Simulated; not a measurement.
Runs of the program on MoSe2. Symmetry: R3m, No. 160, trigonal system. The conventional cell has a = 3.320 Å, b = 3.320 Å, c = 20.579 Å, α = 90.00°, β = 90.00°, γ = 120.00°. Mo (site symmetry 3m) is surrounded by 6 Se at 2.53 Å. Around Se (site symmetry 3m) lie 3 Mo at 2.53 Å. Se (site symmetry 3m) has 3 Mo at 2.53 Å as nearest neighbours. Measurements of this composition are mostly on another form, of space group No. 194.

```tsv
task	level	cutoff (eV)	basis error allowed	gap on the mesh (eV)	pressure (GPa)	V0 of scaled cells (Å³/atom)	B0 (GPa)	largest force (eV/Å)
equation of state	PBEsol	-	0.002 eV/atom	-	-	21.30	124	-
band structure	PBE	263	0.002 eV/atom	1.18	1.4	-	-	0.22
single point	PBE	285	0.001 eV/atom	1.18	1.4	-	-	0.22
band structure	PBEsol	263	0.002 eV/atom	1.17	-2.9	-	-	0.13
band structure	LDA	262	0.002 eV/atom	1.15	-5.2	-	-	0.33
band structure	r2SCAN	263	0.002 eV/atom	1.25	0.0	-	-	0.02
equation of state	LDA	-	0.002 eV/atom	-	-	20.90	(a)	-
equation of state	PBE	-	0.001 eV/atom	-	-	22.09	(b)	-
```

Alike in all rows: potentials or basis all-electron LAPW, scalar-relativistic; no spin polarisation; cell as given; k mesh 9 × 9 × 9; smearing fermi-dirac 0.05 eV.

**Question.** Estimate the missing entries.

**Answer.** (a) 131; (b) 112.

Caveats: the cell was scaled at fixed shape and fractional positions, which overstates the stiffness of a crystal with free parameters, most of all of layers and chains (some runs); an odd mesh through Γ misses points on the zone boundary, where band edges often lie (some runs).

A k mesh can miss the band edges, and the runs leave out spin-orbit coupling on Mo, Se.

Time and hardware: 8 timed runs behind this (inputs of 3 atoms) took 42 s to 6.8 min of wall time each (median 48 s), on 2 threads of Intel Xeon 6975P-C (Granite Rapids) or Intel Xeon Platinum 8488C (Sapphire Rapids). Among them: PBE band structure, 42 s; PBE single point, 42 s; r2SCAN band structure, 45 s; PBEsol band structure, 51 s; LDA equation of state, 6.8 min; PBEsol equation of state, 6.8 min. The times give a sense of scale, and aren't a controlled comparison. The hosts were shared, and the program was a development build.
